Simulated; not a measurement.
# Does relaxation matter for the field gradients of HgTe with oxygen replacing Te?

Start: a supercell of HgTe (space group P3_221) built from a Materials Project structure (computed, not necessarily an observed phase), with all atoms left at the host's positions.

Space group C2 (No. 5); a = 16.1528, b = 9.3259, c = 10.4080 Å.

```csv
site,Wyckoff,site symmetry,x,y,z
Hg1,2a,2,0.0000,0.3442,0.0000
Hg2,4c,1,0.7500,0.5942,0.0000
Hg4,2a,2,0.0000,0.8442,0.0000
Hg5,4c,1,0.0779,0.0779,0.6667
Hg6,4c,1,0.8279,0.3279,0.6667
Hg7,4c,1,0.3279,0.3279,0.6667
Hg8,4c,1,0.0779,0.5779,0.6667
O,2b,2,0.0000,0.2569,0.5000
Te14,4c,1,0.7500,0.5069,0.5000
Te16,2b,2,0.0000,0.7569,0.5000
Te17,4c,1,0.1216,0.1216,0.1667
Te18,4c,1,0.8716,0.3716,0.1667
Te19,4c,1,0.3716,0.3716,0.1667
Te20,4c,1,0.1216,0.6216,0.1667
```

One atom of each set is listed; the run and its k-mesh use a cell of 24 atoms with edges of 9.33, 9.33, 10.41 Å.

The numbers come from a DFT calculation (PBE, plane waves and PAW, scalar-relativistic, 420 eV cutoff, Γ-centred 3×3×2 k-points, Fermi–Dirac smearing 0.01 eV).

The largest force at the start is 1.9 eV/Å. Relaxing the ions at fixed cell moves them by 0.586 Å at most (atom 13, O) and 0.200 Å rms.

| site | moved (Å) | first shell before | first shell after | V_zz before (10²¹ V/m²) | η before |
| --- | --- | --- | --- | --- | --- |
| Hg2 | 0.113 | 2 Te at 2.72 Å, angle 169°; also 2 Te at 3.34 Å | 2 Te at 2.73–2.74 Å, angle 167°; also 1 Te at 3.31 Å | -41.7 | 0.09 |
| Hg4 | 0.020 | 2 Te at 2.72 Å, angle 169°; also 2 Te at 3.34 Å | 2 Te at 2.76 Å, angle 161°; also 2 Te at 3.25 Å | -42.0 | 0.08 |
| Hg5 | 0.424 | 1 Te at 2.72 Å; also 1 O at 2.72 Å, 2 Te at 3.34 Å | 1 O at 2.08 Å, 1 Te at 2.70 Å, angle 175° | -24.0 | 0.20 |
| Hg6 | 0.117 | 2 Te at 2.72 Å, angle 169°; also 1 Te at 3.34 Å, 1 O at 3.34 Å | 2 Te at 2.71 Å, angle 174° | -45.1 | 0.25 |
| O | 0.586 | 2 Hg at 2.72 Å, angle 104°; also 2 Hg at 3.34 Å | 2 Hg at 2.08 Å, angle 114° | -11.90 | 0.15 |
| Te14 | 0.057 | 2 Hg at 2.72 Å, angle 104°; also 2 Hg at 3.34 Å | 2 Hg at 2.71–2.74 Å, angle 103°; also 1 Hg at 3.28 Å | -37.3 | 0.57 |
| Te17 | 0.060 | 2 Hg at 2.72 Å, angle 104°; also 2 Hg at 3.34 Å | 2 Hg at 2.71–2.74 Å, angle 100°; also 1 Hg at 3.31 Å | -38.7 | 0.57 |
| Te18 | 0.054 | 2 Hg at 2.72 Å, angle 104°; also 2 Hg at 3.34 Å | 2 Hg at 2.71–2.72 Å, angle 103°; also 1 Hg at 3.31 Å | -34.6 | 0.61 |
| Te19 | 0.273 | 2 Hg at 2.72 Å, angle 104°; also 2 Hg at 3.34 Å | 2 Hg at 2.70–2.76 Å, angle 106° | -41.5 | 0.56 |
| Te20 | 0.108 | 2 Hg at 2.72 Å, angle 104°; also 2 Hg at 3.34 Å | 2 Hg at 2.73–2.74 Å, angle 105°; also 1 Hg at 3.25 Å | -38.1 | 0.57 |

(1) What are V_zz and η after the relaxation?

Answers

(1) 

```tsv
site	V_zz after	η after	change of V_zz
Hg2	-40.4	0.26	+1.31
Hg4	-35.8	0.04	+6.25
Hg5	-48.7	0.03	-24.72
Hg6	-48.7	0.25	-3.61
O	-12.56	0.77	-0.66
Te14	-42.4	0.50	-5.09
Te17	-41.0	0.40	-2.39
Te18	-39.5	0.51	-4.92
Te19	-43.1	0.61	-1.67
Te20	-38.0	0.60	+0.14
```

The largest change of V_zz is on Hg5, from -24.0 to -48.7. In per cent, |V_zz| changes by -15 to +103 on Hg, +5 on O, 0 to +14 on Te (all sites that start above 0.5). Where |V_zz| stays above 0.1, η moves most on O, from 0.15 to 0.77. The table leaves out 4 of the 14 sites, with |V_zz| up to 43.58; their tensors move by 3.49 at most along any direction. The statements above cover all sites. The host's own positions weren't relaxed first, so part of the change far from the defect can be the host's relaxation.

The defect repeats with the cell of 24 atoms, so it feels its images: sites between two images don't show the values beside a lone defect, and zeros or small values of η there can come from the images' arrangement. Hg and Te carry a gradient in the pure host already, so the values there aren't the defect's effect alone. Spin–orbit coupling is left out, which by the program's warning shifts gradients at and beside heavy atoms such as Hg by some per cent, and by up to a factor of two.
Before: The neighbours have not yet relaxed around the defect (largest force 1.9 eV/Å), so a real crystal will differ.
After: The relaxation keeps the site symmetry 2 of the start, so the impurity can move only along its axis; a start off the site could end lower.

Of two timed runs behind this (inputs of 24 atoms), the shorter took 91 s of wall time and the longer 7.5 min, on 4 threads of Arm Neoverse V1. Launch command: `dft run input.yaml --threads 4 --pin off --max-ram 8192MiB --backend cpu --events-out ev --progress --plain --runs-dir out`. The machines were shared, so the times are rough. The program was a development build.
